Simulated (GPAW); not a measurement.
## LiHPd in GPAW: convergence with smearing width (eV)

Input of the first run (smearing width (eV) 0.5); the others differ in this setting and in those tied to it:

run.py

```python
from ase.dft.bandgap import bandgap
from ase.io import read, write
from ase.units import GPa
from gpaw import GPAW, PW

atoms = read('LiHPd.xyz')

calc = GPAW(mode=PW(800),
            xc='MGGA_X_R2SCAN+MGGA_C_R2SCAN',
            kpts={'size': (7, 7, 5), 'gamma': True},
            occupations={'name': 'fermi-dirac', 'width': 0.5},
            nbands=20,
            convergence={'density': 1e-05, 'energy': 1e-05},
            maxiter=100,
            txt='gpaw.txt')
atoms.calc = calc
energy = atoms.get_potential_energy()
forces = atoms.get_forces()
stress = atoms.get_stress()
calc.write('gs.gpw')
write('result.traj', atoms)
print(f'Energy: {energy:.6f} eV')
print('Forces (eV/A):')
print(forces.round(4))
print('Stress (GPa):', (stress / GPa).round(3))
print('Fermi level:', round(calc.get_fermi_level(), 4), 'eV')
print(f'Gap: {bandgap(calc)[0]:.4f} eV, direct: {bandgap(calc, direct=True)[0]:.4f} eV')
```

File LiHPd.xyz:

```xyz
3
Lattice="2.7794667000 0.0000000000 0.0000000000 0.0000000000 2.7794667000 0.0000000000 0.0000000000 0.0000000000 3.9043154300" Properties=species:S:1:pos:R:3 pbc="T T T"
Pd     0.0000000000      0.0000000000      0.0000000000
Li     1.3897333500      1.3897333500      1.9521577150
H      1.3897333500      1.3897333500      0.0000000000
```

Potentials or basis: GPAW PAW data sets (gpaw-data 1.2.1), pw.

Command:

```bash
$ OMP_NUM_THREADS=1 python run.py
```

The cell comes from a database or a generator and needn't be the stable form of this composition.

Hardware: 1 thread of Arm Neoverse V2, with other jobs on the host.

**Question.** The values tried are 0.5, 0.3, 0.2, 0.15, 0.1, 0.05, 0.025, 0.01, loosest first. From which on does the pressure stay within 0.1 GPa of the tightest run that finished?

**Answer.** From 0.3 on.

```tsv
smearing width (eV)	energy less the tightest run, at zero smearing (meV/atom)	pressure (GPa)	SCF cycles	CPU time (s)	peak memory (GiB)
0.5	10.25	2.19	12	43	0.24
0.3	-0.30	1.58	12	42	0.24
0.2	-1.39	1.54	12	43	0.24
0.15	-1.46	1.56	12	43	0.24
0.1	-1.27	1.60	12	44	0.23
0.05	-0.67	1.60	12	43	0.24
0.025	-0.25	1.58	12	43	0.24
0.01	0.00	1.55	12	44	0.24
```

Against the tightest run, the energy stays within 1 meV/atom from 0.05 on. Narrower smearing needs a denser k mesh, so at a fixed mesh the narrowest width isn't the most accurate. The tightest run that finished is the yardstick and may itself not be fully converged.

Caveat, for the tightest run too: the PAW data sets were made with another functional, which shifts forces and pressure a little.
